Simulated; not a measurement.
## Settings compared: ZrSiRu

The input file (plane waves):

```yaml
crystal:
  lattice:
    - [3.388713, 5.869422, 0.0]
    - [-3.388713, 5.869422, 0.0]
    - [0.0, 0.0, 3.723133]
  atoms:
    - { symbol: Ru, position: [0.248, 0.752, 0.0] }
    - { symbol: Ru, position: [0.752, 0.0, 0.0] }
    - { symbol: Ru, position: [0.0, 0.248, 0.0] }
    - { symbol: Zr, position: [0.58, 0.42, 0.5] }
    - { symbol: Zr, position: [0.42, 0.0, 0.5] }
    - { symbol: Zr, position: [0.0, 0.58, 0.5] }
    - { symbol: Si, position: [0.0, 0.0, 0.5] }
    - { symbol: Si, position: [0.3333, 0.3334, 0.0] }
    - { symbol: Si, position: [0.6667, 0.6666, 0.0] }
  symmetry: { tolerance: 0.0003 }
kpoints:
  mp_grid: { grid: [3, 3, 5], shift: [0, 0, 0] }
magnetization:
  spin_polarized: false
scf:
  occupations: { method: fermi_dirac }
hamiltonian:
  pseudopotentials: { kind: paw }
  xc: pbe
basis:
  ecutwfc: 420
output:
  forces: true
  stress: true
  eigenvalues: true
  write_density: true
  write_potential: true
  elf: true
  volumetric_format: npy
```

Run with:

```bash
dft run input.yaml --threads 1 --pin off --max-ram 2560MiB --backend cpu --events-out ev --progress --plain --runs-dir out
```

Origin of the cell: a database entry, scaled a little.

The smearing width isn't typed, so it takes its default of 0.1 eV.

Output of this run (shortened):

```
Warning: the atoms were moved onto the symmetric positions of the space group found under crystal.symmetry.tolerance 3.0e-4 (fractional; no operation is sought that the atoms, as they stand i […]
Pseudopotentials: kind: paw
Pseudopotential: Ru, paw, valence charge 16, recommended cutoff 420 eV (normal), Ru.paw
Pseudopotential: Zr, paw, valence charge 12, recommended cutoff 420 eV (normal), Zr.paw
Pseudopotential: Si, paw, valence charge 4, recommended cutoff 420 eV (normal), Si.paw
Functional definition: PBE
  exchange = pbe_x(kappa = kappa, mu = beta*pi^2/3)
  correlation = pbe_c(beta = beta)
Crystal: 9 atoms, lattice volume = 148.105 Å³
Basis set: ecut = 420 eV, 2881 PW (Γ), exchange–correlation on 96×96×50 points (8 copies of the dense FFT grid, shifted against one another)
Bands: 58, of which v1, the nominal top of the filled ones, is band 48 counted from 1 (47 counted from 0)
Symmetry: 12 space group operations
[… 8 lines left out …]
Initial density: superposition of atomic densities (neutral atoms: chi_scale 0, normalization atom), corrected by the library's trained network
Functional: x = pbe(κ = 0.804, μ = 0.219515), c = pbe(β = 0.066725)
SCF iter   1: F=—  HF=-32103.392765 eV  Δρ=5.45e-3  dr2=4.63e-2
SCF iter   2: F=—  HF=-32103.390216 eV  Δρ=2.42e-3  dr2=1.08e-2
SCF iter   3: F=—  HF=-32103.388630 eV  Δρ=5.03e-4  dr2=7.97e-4
SCF iter   4: F=—  HF=-32103.388487 eV  Δρ=1.27e-4  dr2=4.34e-5
SCF iter   5: F=—  HF=-32103.388396 eV  Δρ=3.93e-5  dr2=2.14e-6
SCF iter   6: F=-32103.388396 eV  HF=-32103.388396 eV  Δρ=6.13e-6  dr2=5.43e-8
SCF 1 converged in 6 iterations: F = -32103.388396 eV  dr2 = 5.43e-8
SCF converged after 6 iterations
Free energy (F): -32103.388396 eV
Harris-Foulkes:  -32103.388396 eV  (|F-HF|=2.39e-8)
Internal energy: -32103.217064 eV  (E = F + TS)
E sigma→0 (E₀):  -32103.302730 eV
Entropy (-TS):   -0.171332 eV (-19.037 meV/atom)
Fermi energy:    15.980064 eV
--- Per-component energies (eV) ---
  E_band       = -605.172877
  E_kinetic    = 2669.241061
  E_local      = -7319.195380  (includes V_loc(G=0)·N_el)
  E_nonlocal   = 1343.040416
  E_hartree    = 2526.585825
  E_xc         = -1227.605151
  E_vxc        = -1437.896346  (∫ρ·V_xc dr)
  E_paw        = -20782.432799  (= ΣΔE_a)
  E_vpaw       = -913.541291  (= ΣTr[D̂ρ^β])
  E_aug_tail   = -0.000475  (compensation charges beyond the density's cutoff)
  E_ewald      = -9312.850562
  E_smearing   = -0.171332  (= −TS)
  Σ components = -32103.388396   (vs F -32103.388396, Δ=0.00e0)
--- Forces (eV/Å), atoms counted from 1 ---
  atom   1  Ru    -0.475447     0.000000     0.000000
  atom   2  Ru     0.237723     0.411749     0.000000
  atom   3  Ru     0.237723    -0.411749     0.000000
  atom   4  Zr     0.322913    -0.000000     0.000000
  atom   5  Zr    -0.161457    -0.279651     0.000000
  atom   6  Zr    -0.161457     0.279651     0.000000
  atom   7  Si    -0.000000     0.000000     0.000000
  atom   8  Si    -0.000000     0.000000     0.000000
  atom   9  Si     0.000000     0.000000     0.000000
  max |Σ_I F_I| component: 3.70e-17 eV/Å
--- Stress (GPa, compression-positive) ---
       -5.462273       0.000000       0.000000
        0.000000      -5.462273      -0.000000
        0.000000      -0.000000      -3.194474
  P = ⅓ Tr σ = -4.7063 GPa (-47.063 kbar)
```

The same input was run again with these changes:

1. `scf.initial_density.chi_scale` default → 0.0
2. `hamiltonian.xc` pbe → pbesol; `basis.ecutwfc` 420 → "550 eV"
3. `hamiltonian.pseudopotentials` { kind: paw } → { kind: nc }
4. `magnetization` { spin_polarized: false } → default; `crystal.atoms[0].spin` default → 2.0; `scf.max_iter` default → 100; typed moments: Ru1 2

```csv
run,end,SCF iterations,P (GPa),max force component (eV/Å),moment (μB),ΔE(σ→0) (meV/atom)
base,converged,6,-4.71,0.475,–,0
1,converged,8,-4.71,0.475,–,0.00
2,converged,7,-10.09,0.529,–,–
3,converged,11,-5.12,0.680,–,–
4,input refused,0,–,–,–,–
```

Energies are compared only where functional, datasets, charge and starting cell are the same.

Caveats of the base run: no moments, though an odd count or open d shells may carry them; the k mesh is coarse if the cell is a metal.

Run 3: the cutoff lies below the datasets' advice.

The base run ran for 4.4 s on 1 thread of Intel(R) Xeon(R) 6975P-C (Granite Rapids), on a shared host, peak memory 0.43 GiB, from the program's own first density.
